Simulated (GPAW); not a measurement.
Here is a GPAW 26.7.0 calculation.

run.py

```python
from ase.dft.bandgap import bandgap
from ase.io import write
from ase.spacegroup import crystal
from ase.units import GPa
from gpaw import GPAW, PW, setup_paths

setup_paths.insert(0, '.')

# Cd 1a
# Sc 1b
atoms = crystal(['Cd', 'Sc'],
                basis=[[0.0, 0.0, 0.0],
                       [0.5, 0.5, 0.5]],
                spacegroup=221, setting=1,  # Pm-3m
                cellpar=[3.52625559, 3.52625559, 3.52625559, 90.0, 90.0, 90.0],
                primitive_cell=True)

calc = GPAW(mode=PW(500),
            xc='PBEsol',
            kpts={'size': (6, 6, 6), 'gamma': True},
            occupations={'name': 'fermi-dirac', 'width': 0.05},
            nbands=22,
            maxiter=120,
            txt='gpaw.txt')
atoms.calc = calc
energy = atoms.get_potential_energy()
forces = atoms.get_forces()
stress = atoms.get_stress()
calc.write('gs.gpw')
write('result.traj', atoms)
print(f'Energy: {energy:.6f} eV')
print('Forces (eV/A):')
print(forces.round(4))
print('Stress (GPa):', (stress / GPa).round(3))
print('Fermi level:', round(calc.get_fermi_level(), 4), 'eV')
print(f'Gap: {bandgap(calc)[0]:.4f} eV, direct: {bandgap(calc, direct=True)[0]:.4f} eV')
```

Potentials or basis: PAW data sets generated in the run's folder for this functional, pw.

Launch:

```bash
$ gpaw-setup -f PBEsol Cd Sc
$ OMP_NUM_THREADS=1 python run.py
```

(1) Estimate the band gap on the k mesh.

(2) Estimate the pressure.

## Answers

(1) none (metal or under the smearing width).

(2) -3.1 GPa.

Caveat: the cutoff is short for stress and forces, so pressures can be off by a GPa or more.

Run time: the PBEsol single point behind this (2 atoms in its input) took 9.6 s on one thread of Intel Xeon Platinum 8488C (Sapphire Rapids). The host was shared with other jobs.
